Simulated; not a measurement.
GdGa2:

```xyz
3
Lattice="4.2230 0.0000 0.0000 -2.1115 3.6572 0.0000 0.0000 0.0000 4.1370" Properties=species:S:1:pos:R:3 pbc="T T T"
Gd    0.0000    0.0000    0.0000
Ga    2.1115    1.2191    2.0685
Ga    0.0000    2.4382    2.0685
```

* Program: an electronic-structure code
* Task: single point
* Functional: PBE
* Potentials or basis: built-in PAW
* Cutoff: 420 eV (not typed: the program's choice for these potentials)
* k mesh: 7 × 7 × 7
* Occupations: fermi-dirac, width 0.05 eV
* Spin: collinear spin, ferromagnetic start
* Starting moments: [7.0, 0.0, 0.0] μB

On this cell: pressure 1.2 GPa; largest force under 0.003 eV/Å; net moment 7.16 μB per cell; site moments Gd +7.04; Ga -0.01 μB; band gap on the k mesh none (metal or under the smearing width).

The same run follows on a disturbed copy (atoms moved at random, drawn with an rms of 0.05 Å):

```
Gd Ga
1.0
     4.22300    0.00000    0.00000
    -2.11150    3.65723    0.00000
     0.00000    0.00000    4.13700
Gd Ga
1 2
Direct
  0.99591 0.99351 0.99112
  0.67413 0.34636 0.49699
  0.32941 0.66494 0.50210
```

Q: What does the disturbed cell give?

A: The energy (extrapolated to zero smearing) moves by +7.0 meV/atom; pressure 1.4 GPa; largest force 0.595 eV/Å; net moment 7.16 μB per cell; site moments Gd +7.03; Ga -0.01 μB; band gap on the k mesh none (metal or under the smearing width).

Forces in eV/Å, atoms in the order of the input:
```
Gd  -0.006  0.205  0.140
Ga  -0.168 -0.567 -0.068
Ga   0.175  0.361 -0.072
```

Stress tensor (GPa, compression positive):
```
2.31 0.29 0.00
0.29 0.76 0.08
0.00 0.08 1.07
```

Caveats: spin-orbit coupling is left out, which moves the levels of the heavy elements; without U or exact exchange the f levels are misplaced, which can shift volumes.

Timing: of two timed runs behind this (PBE single point; inputs of 3 atoms), the shorter took 6.3 s of wall time and the longer 44 s, on 2 threads of Intel Xeon at 2.7 GHz. Launch command: `dft run input.yaml --threads 2 --pin off --max-ram 5120MiB --backend cpu --events-out ev --progress --plain --runs-dir out`. The hosts were shared, so the times are rough. The program was a development build.
